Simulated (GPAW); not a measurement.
# BeSe (F-43m) in GPAW: equation of state

How stiff is BeSe in PBEsol, and what volume does it want? The cell is scaled to several volumes.

All numbers are computed with GPAW 26.7.0; they aren't measurements. Logs are shortened: lines on timing, memory, paths and dates and some standing lists are left out, and cuts for length are marked. The log counts tension as positive stress, the text compression.

**1. The structure**

The structure is cubic, space group F-43m (No. 216). Conventional cell: a = 5.070 Å, b = 5.070 Å, c = 5.070 Å, α = 90.00°, β = 90.00°, γ = 90.00°. Around Se (site symmetry -43m) lie 4 Be at 2.20 Å. Be (site symmetry -43m) has 4 Se at 2.20 Å as nearest neighbours.

**2. Equation of state, PBEsol**

Input file run.py:

```python
from ase import Atoms
from ase.eos import EquationOfState
from ase.io import Trajectory
from ase.units import GPa
from gpaw import GPAW, PW, setup_paths

setup_paths.insert(0, '.')

atoms = Atoms(['Se', 'Be'],
              cell=[[0.0, 2.535, 2.535],
                    [2.535, 0.0, 2.535],
                    [2.535, 2.535, 0.0]],
              scaled_positions=[[0.75, 0.75, 0.75],
                                [0.0, 0.0, 0.0]],
              pbc=True)

traj = Trajectory('eos.traj', 'w')
volumes, energies = [], []
for x in [0.94, 0.96, 0.98, 1.0, 1.02, 1.04, 1.06]:
    a = atoms.copy()
    a.set_cell(atoms.cell * x**(1 / 3), scale_atoms=True)
    calc = GPAW(mode=PW(800),
                xc='PBEsol',
                kpts={'size': (9, 9, 9), 'gamma': True},
                occupations={'name': 'fermi-dirac', 'width': 0.05},
                nbands=11,
                convergence={'density': 1e-05, 'energy': 1e-05},
                maxiter=150,
                txt=f'eos-{x:.2f}.txt')
    a.calc = calc
    energies.append(a.get_potential_energy(force_consistent=True))
    volumes.append(a.get_volume())
    p = -a.get_stress()[:3].mean() / GPa
    calc.write(f'eos-{x:.2f}.gpw')
    traj.write(a)
    print(f'{x:.2f} {volumes[-1]:10.4f} A^3 {energies[-1]:14.6f} eV {p:9.3f} GPa', flush=True)

v0, e0, B = EquationOfState(volumes, energies, eos='birchmurnaghan').fit()
print(f'V0 = {v0:.4f} A^3, E0 = {e0:.6f} eV, B0 = {B / GPa:.2f} GPa')
```

Potentials or basis: PAW data sets generated in the run's folder for this functional, pw.

Launch:

```bash
$ gpaw-setup -f PBEsol Be Se
$ OMP_NUM_THREADS=1 python run.py
```

Log:

```text
__  _  _
 | _ |_)|_||  |
 |__||  | ||/\| - 26.7.0

Input parameters:
  mode=PW(ecut=800.0),
  convergence={'density': 1e-05, 'energy': 1e-05},
  kpts=MonkhorstPack(size=(9, 9, 9), gamma=True),
  maxiter=150,
  nbands=11,
  occupations=Occupations(name='fermi-dirac', width=0.05),
  xc=XC(name='PBEsol')

Diagonalizing LCAO Hamiltonian
Converting LCAO to pw mode

                   Se

       Be

Atoms  # Å, Bohr magnetons
|   | symbol |        x |        y |        z |    initial magnetic moments |
|---|--------|----------|----------|----------|-----------------------------|
| 0 |     Se | 3.724876 | 3.724876 | 3.724876 | ( 0.0000,  0.0000,  0.0000) |
| 1 |     Be | 0.000000 | 0.000000 | 0.000000 | ( 0.0000,  0.0000,  0.0000) |

Unit cell  # Å
| periodic |        x |        y |        z |  lengths |    angles |
|----------|----------|----------|----------|----------|-----------|
|      yes | 0.000000 | 2.483251 | 2.483251 | 3.511847 | 60.000000 |
|      yes | 2.483251 | 0.000000 | 2.483251 | 3.511847 | 60.000000 |
|      yes | 2.483251 | 2.483251 | 0.000000 | 3.511847 | 60.000000 |

Number of symmetries: 24
Symmetry operations  # r_c * U_cc + t_c -> r_c
|    | kind |            matrix            |
|----|------|------------------------------|
|  0 |  E   |  1, 0, 0,  0, 1, 0,  0, 0, 1 |
|  1 |  σ   |  1, 0, 0,  0, 0, 1,  0, 1, 0 |
|  2 |  σ   |  1, 0,-1,  0, 1,-1,  0, 0,-1 |
|  3 |  C3  |  1, 0,-1,  0, 0,-1,  0, 1,-1 |
|  4 |  C3  |  1,-1, 0,  0,-1, 1,  0,-1, 0 |
|  5 |  σ   |  1,-1, 0,  0,-1, 0,  0,-1, 1 |
|  6 |  σ   |  0, 1, 0,  1, 0, 0,  0, 0, 1 |
|  7 |  C3  |  0, 1, 0,  0, 0, 1,  1, 0, 0 |
|  8 |  C2  |  0, 1,-1,  1, 0,-1,  0, 0,-1 |
|  9 |  S4  |  0, 1,-1,  0, 0,-1,  1, 0,-1 |
| 10 |  C3  |  0, 0, 1,  1, 0, 0,  0, 1, 0 |
| 11 |  σ   |  0, 0, 1,  0, 1, 0,  1, 0, 0 |
| 12 |  S4  |  0, 0,-1,  1, 0,-1,  0, 1,-1 |
| 13 |  C3  |  0, 0,-1,  0, 1,-1,  1, 0,-1 |
| 14 |  S4  |  0,-1, 1,  1,-1, 0,  0,-1, 0 |
| 15 |  C2  |  0,-1, 1,  0,-1, 0,  1,-1, 0 |
| 16 |  C3  |  0,-1, 0,  1,-1, 0,  0,-1, 1 |
| 17 |  S4  |  0,-1, 0,  0,-1, 1,  1,-1, 0 |
| 18 |  S4  | -1, 1, 0, -1, 0, 1, -1, 0, 0 |
| 19 |  C3  | -1, 1, 0, -1, 0, 0, -1, 0, 1 |
| 20 |  C3  | -1, 0, 1, -1, 1, 0, -1, 0, 0 |
| 21 |  S4  | -1, 0, 1, -1, 0, 0, -1, 1, 0 |
| 22 |  σ   | -1, 0, 0, -1, 1, 0, -1, 0, 1 |
| 23 |  C2  | -1, 0, 0, -1, 0, 1, -1, 1, 0 |

BZ-sampling:
  Number of BZ points: 729
  Number of IBZ points: 35

  Monkhorst-Pack size: [9, 9, 9]
  Monkhorst-Pack shift: [0, 0, 0]

K-points  # in reciprocal-cell coordinates
|     |                                coordinates |     weight |
|-----|--------------------------------------------|------------|
|   0 | (  0.00000000,   0.00000000,   0.00000000) | 0.00137174 |
|   1 | (  0.11111111,   0.11111111,   0.00000000) | 0.00823045 |
|   2 | (  0.11111111,   0.11111111,   0.11111111) | 0.01097394 |
|   3 | (  0.22222222,   0.11111111,   0.11111111) | 0.01646091 |
|   4 | (  0.22222222,   0.22222222,   0.00000000) | 0.00823045 |
|   5 | (  0.22222222,   0.22222222,   0.11111111) | 0.03292181 |
|   6 | (  0.22222222,   0.22222222,   0.22222222) | 0.01097394 |
|   7 | (  0.33333333,   0.22222222,   0.11111111) | 0.03292181 |
|   8 | (  0.33333333,   0.22222222,   0.22222222) | 0.03292181 |
|   9 | (  0.33333333,   0.33333333,  -0.33333333) | 0.01646091 |
| ... |                                            |            |
|  34 | (  0.44444444,   0.44444444,   0.44444444) | 0.01097394 |

Plane wave coefficients: 1592
Cutoff: 800.0 eV

Spin-components: 1 (collinear spins)
Bands:           11
Projectors:      10
Spin-degeneracy: 2
Datatype:        complex128

Parallelization:
  kpt:    1
  domain: 1
  band:   1

Density:
  Valence electrons: 8.0
  Components: 1
  Grid points: [24 24 24]
  Charge: 0.0  # |e|

Potential:
  Grid points: [24 24 24]

species:
  Se:
    name:    Selenium
    Z:       34.0
    valence: 6
    core:    28
    charge:  0.0  # [|e|]
    compensation charges:
      type: gauss
      rc: 0.27  # [Å]
      lmax: 2
    cutoffs:
      filter: 1.77  # [Å]
      core: 2.67  # [Å]
    projectors
    | kind |    occ | energy [eV] | rcut [Å] |
    |------|--------|-------------|----------|
    |   4s |  2.000 |     -17.281 |    0.847 |
    |   4p |  4.000 |      -6.511 |    1.005 |
    |    s |        |       9.930 |    0.847 |
    |    p |        |      20.700 |    1.005 |
    |    d |        |       0.000 |    0.847 |

    Using partial waves for Se as LCAO basis

  Be:
    name:    Beryllium
    Z:       4.0
    valence: 2
    core:    2
    charge:  0.0  # [|e|]
    compensation charges:
      type: gauss
      rc: 0.25  # [Å]
      lmax: 2
    cutoffs:
      filter: 1.42  # [Å]
      core: 1.77  # [Å]
    projectors
    | kind |    occ | energy [eV] | rcut [Å] |
    |------|--------|-------------|----------|
    |   2s |  2.000 |      -5.543 |    0.794 |
    |   2p |  0.000 |      -1.968 |    0.794 |
    |    s |        |      21.668 |    0.794 |
    |    p |        |      25.243 |    0.794 |
    |    d |        |       0.000 |    0.794 |

    Using partial waves for Be as LCAO basis

Reference energy: -66453.858142  # eV

eigensolver:
  PPCG
  Converge bands: occupied
  niter=2

density mixing:
  MSR1-Mixer
  Pratt-step length: 0.05
  Maximum mixing coefficient: 0.75
  Old densities: 10
  SVD Regularization: 0.005
  Good broyden scale: 1.0
  Trust region scale: 1.0
  Backstep threshold: 4.0
  History deletion threshold: 6.0
  Fourier metric: weight=20.0, sigma=0.015

occupation numbers:
  Fermi-Dirac:
    width: 0.0500  # eV

poisson solver:
  ecut: 6400.0  # eV

xc functional:
  name: PBEsol with 2 nearest neighbor stencil

convergence criteria:
- Maximum integral of absolute [dens]ity change: 1e-05 electrons / valence electron
- Maximum [total energy] change in last 3 cyles: 1e-05 eV / valence electron
- Maximum integral of absolute [eigenst]ate change: 4e-08 eV^2 / valence electron
maximum number of iterations: 150

SCF iterations
|iter     | |      energy | eigst |  dens |
|---------|-|-------------|-------|-------|
|iter:   1| |   -9.497475 | -0.21 |       |
|iter:   2| |   -9.478243 | -2.23 | -0.93 |
|iter:   3| |   -9.343664 | -2.13 | -0.96 |
|iter:   4| |   -9.340659 | -2.98 | -1.59 |
|iter:   5| |   -9.340721 | -4.60 | -2.26 |
|iter:   6| |   -9.340723c| -5.94 | -3.33 |
|iter:   7| |   -9.340723c| -7.34 | -4.10 |
|iter:   8| |   -9.340723c| -7.69c| -4.70 |
|iter:   9| |   -9.340723c| -8.29c| -5.44c|

Converged in 9 steps
Energy contributions relative to reference atoms: (reference = -66453.858142)

Energy contributions:
  Kinetic:          21.610648
  Coulomb:         -18.847829
  Zero:             -0.016409
  External:          0.000000
  Xc:              -12.087133
  Entropy:          -0.000000
  Spinorbit:         0.000000
  ----------------------------
  Free energy:      -9.340723
  Extrapolated:     -9.340723

dipole moment: (-1.062161, -1.062161, -1.062161)  # |e|*Ang

Fermi level: 7.216
Eigenvalues  # (at kpt = [0.000, 0.000, 0.000])
| band index |      eig [eV] | occ [0-2] |
|------------|---------------|-----------|
|          0 |        -8.517 |     2.000 |
|          1 |         6.038 |     2.000 |
|          2 |         6.038 |     2.000 |
|          3 |         6.038 |     2.000 |
|          4 |        10.993 |     0.000 |
|          5 |        10.993 |     0.000 |
|          6 |        10.993 |     0.000 |
|          7 |        11.075 |     0.000 |
|          8 |        18.555 |     0.000 |
|          9 |        18.887 |     0.000 |
|         10 |        18.888 |     0.000 |

Gap: 2.323 eV
Transition (v -> c):
  (s=0, k=0, n=3, [0.00, 0.00, 0.00]) -> (s=0, k=30, n=4, [0.44, 0.44, 0.00])
Direct/indirect transitions are different
Direct gap: 4.956 eV
Transition at: (s=0, k=0, n=3, [0.00, 0.00, 0.00])

Stress tensor  # eV/Ang^3
|         x |         y |         z |
|-----------|-----------|-----------|
| -0.058468 | -0.000000 |  0.000000 |
| -0.000000 | -0.058468 |  0.000000 |
|  0.000000 |  0.000000 | -0.058468 |

# Writing to eos-0.94.gpw (mode='')
```

Wall time 88 s (1 thread of Arm Neoverse V1, shared host); peak memory 0.2 GiB.

Results:

| Quantity | Value |
| --- | --- |
| Equilibrium volume | 16.88 Å³/atom |
| Bulk modulus | 80 GPa |
| Pressure derivative of the bulk modulus | 3.9 |

Energy against volume, from the lowest point:
```tsv
volume (Å³/atom)	energy (meV/atom)
15.313	42.27
15.639	25.60
15.965	13.43
16.290	5.35
16.616	0.98
16.942	0.00
17.268	2.09
```
